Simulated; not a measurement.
## YTe under changes of volume

One of the cells (28.094 Å³/atom); the others are scaled copies at fixed shape and fractional positions:

```xyz
2
Lattice="0.0000 3.0400 3.0400 3.0400 0.0000 3.0400 3.0400 3.0400 0.0000" Properties=species:S:1:pos:R:3 pbc="T T T"
Te    0.0000    0.0000    0.0000
Y     3.0400    3.0400    3.0400
```

* Program: an electronic-structure code
* Functional: PBEsol
* Potentials or basis: built-in PAW
* Cutoff: 420 eV (not typed: the program's choice for these potentials)
* k mesh: 8 × 8 × 8
* Occupations: fermi-dirac, width 0.05 eV
* Spin: no spin polarisation

```csv
volume (Å³/atom),energy over the lowest point (meV/atom),pressure (GPa)
26.409,?,?
26.971,10.71,3.1
27.533,2.66,1.5
28.094,0.00,0.0
28.656,2.17,-1.3
29.218,8.69,-2.4
29.780,19.11,-3.5
```

**Question.** What does the run at 26.409 Å³/atom give?

**Answer.** Energy over the lowest point 24.73 meV/atom; pressure 4.9 GPa.

Worked out: A Birch-Murnaghan fit of order 3 (a polynomial in V^(-2/3)) to the other rows has its minimum at 28.11 Å³/atom with B0 = V·E''(V) = 69 GPa and B' = 4.4. It gives 24.77 meV/atom at 26.409 Å³/atom, against the run's 24.73, and -dE/dV = 4.9 GPa, against 4.9.

Energies are extrapolated to zero smearing.

Caveats: the PAW data sets come from PBE, with cores solved anew for the run's functional, which leaves a small shift of forces and pressure.

Timing: 7 timed runs behind this (PBEsol single point; inputs of 2 atoms) took 0.81 to 1.4 s of wall time each (median 1.1 s), on 2 threads of Arm Neoverse V2. Launch command: `dft run input.yaml --threads 2 --pin off --max-ram 5632MiB --backend cpu --events-out ev --progress --plain --runs-dir out`. The hosts were shared, so the times are rough. The program was a development build.
